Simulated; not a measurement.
## Ba$_{2}$N: frozen-core PAW against all-electron methods

```xyz
3
Lattice="2.0380 1.1988 7.3754 -1.9528 1.1789 7.3555 0.0253 -2.2673 7.3481" Properties=species:S:1:pos:R:3 pbc="T T T"
Ba    0.0295    0.0295    5.8929
Ba    0.0809    0.0809   16.1861
N     0.0000    0.0000    0.0000
```

Atom numbers follow the list: Ba1, Ba2, N3.

The cell is COD entry 1535917, as deposited and not checked against the literature; nothing was relaxed. The listed cell was then made from it by scaling, straining or moving an atom.

Spin–orbit coupling is left out, though it moves levels of the heavy atoms by tenths of an eV or more.

Methods: DFT, LDA, PAW with the program's default frozen-core files, scalar-relativistic; DFT, LDA, all-electron PAW with datasets made for the crystal, scalar-relativistic; DFT, LDA, all-electron LAPW, scalar-relativistic.

For PAW: a Γ-centred 9×9×9 k mesh, Fermi–Dirac smearing of 0.02 eV, cutoff 420 eV, no spin polarisation; the PAW files were made with PBE, and the program remakes their frozen cores for this functional. The crystal-made all-electron datasets (AE datasets) take a cutoff of 260 eV at this cell. LAPW targets a basis error of 1 meV/atom. The runs share mesh, smearing and spin set-up. Plane-wave (PAW) pressures include the program's estimate of the Pulay term.

Stress and pressure are positive in compression.

The change that made this cell: equal xy, yz and zx engineering shear strains of +1 %.

| quantity | PAW | AE datasets | LAPW |
| --- | --- | --- | --- |
| pressure (GPa) | -1.91 | -1.90 | -1.90 |
| stress xx (GPa) | -2.32 | -2.32 | -2.32 |
| stress yy (GPa) | -2.42 | -2.42 | -2.42 |
| stress zz (GPa) | -0.98 | -0.97 | -0.97 |
| stress yz (GPa) | -0.12 | -0.12 | -0.12 |
| stress xz (GPa) | -0.08 | -0.08 | -0.08 |
| stress xy (GPa) | -0.09 | -0.09 | -0.09 |
| force on Ba1, z (eV/Å) | 0.222 | 0.221 | 0.221 |

Time and hardware: 3 timed runs behind this (inputs of 3 atoms) needed 41 s to 4.6 min of wall time each, on one thread of Arm Neoverse V1. Launch command: `dft run input.yaml --threads 1 --pin off --max-ram 4096MiB --backend cpu --events-out ev --progress --plain --runs-dir out`. The hosts were shared, so the times are rough. The program was a development build.
